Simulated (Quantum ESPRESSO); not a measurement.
Runs of Quantum ESPRESSO 7.5 on CuO (Tenorite). The structure is monoclinic, space group Cc (No. 9). Conventional cell: a = 4.689 Å, b = 3.427 Å, c = 5.132 Å, α = 90.00°, β = 99.65°, γ = 90.00°. Cu (site symmetry 1) is surrounded by 4 O at 1.91 to 2.02 Å. O (site symmetry 1) has 4 Cu at 1.91 to 2.02 Å as nearest neighbours. 

| task | level | potentials or basis | k mesh | form of the LDA correlation | gap on the mesh (eV) | pressure (GPa) | V0 of scaled cells (Å³/atom) | B0 (GPa) | largest force (eV/Å) |
| --- | --- | --- | --- | --- | --- | --- | --- | --- | --- |
| equation of state | LDA | GBRV 1.5 LDA | 8 × 8 × 4 | PZ81 | - | - | 9.72 | 206 | - |
| band structure | LDA | GBRV 1.5 LDA | 10 × 10 × 5 | PZ81 | none | (a) | - | - | (b) |
| band structure | PBEsol | GBRV 1.5 PBEsol | 10 × 10 × 5 | - | none | -2.2 | - | - | 0.76 |
| equation of state | PBEsol | GBRV 1.5 PBEsol | 7 × 7 × 4 | - | - | - | 10.07 | 185 | - |
| equation of state | LDA | GBRV 1.5 LDA | 7 × 7 × 4 | PZ81 | - | - | 9.73 | 206 | - |
| equation of state | PBEsol | GBRV 1.5 PBEsol | 10 × 10 × 5 | - | - | - | 10.07 | 185 | - |
| equation of state | LDA | GBRV 1.5 LDA | 10 × 10 × 5 | PZ81 | - | - | 9.72 | 206 | - |

Alike in all rows: no spin polarisation; cell as given; cutoff (eV) 762; smearing fermi-dirac 0.05 eV.

Q: Fill in the values left out.

A: (a) -8.7; (b) 0.79.

Caveats: the run has no spin polarisation; the cell was scaled at fixed shape and fractional positions, which overstates the stiffness of a crystal with free parameters, most of all of layers and chains (some runs); semilocal functionals often make such compounds metallic where correlation or magnetic order opens a gap, which also shifts bond lengths (some runs).

A k mesh can miss the band edges.

A gap of «none» marks a metal or a gap under the smearing width.

Not every run made on this cell is shown here.

Wall-clock times with 4 atoms in the input: LDA band structure, 1.9 min on 2 MPI ranks; PBEsol band structure, 2 min on 2 MPI ranks; PBEsol equation of state (2 runs), 8.7 to 9.9 min each on 1 to 2 threads or MPI ranks; LDA equation of state (3 runs), 6 to 12 min each on 1 to 2 threads or MPI ranks. They ran on various Arm Neoverse and Intel Xeon processors. Launch command of the longest: `OMP_NUM_THREADS=1 pw.x -in pw.in > pw.out`. Each time covers all that its run computed. The hosts were shared with other jobs.
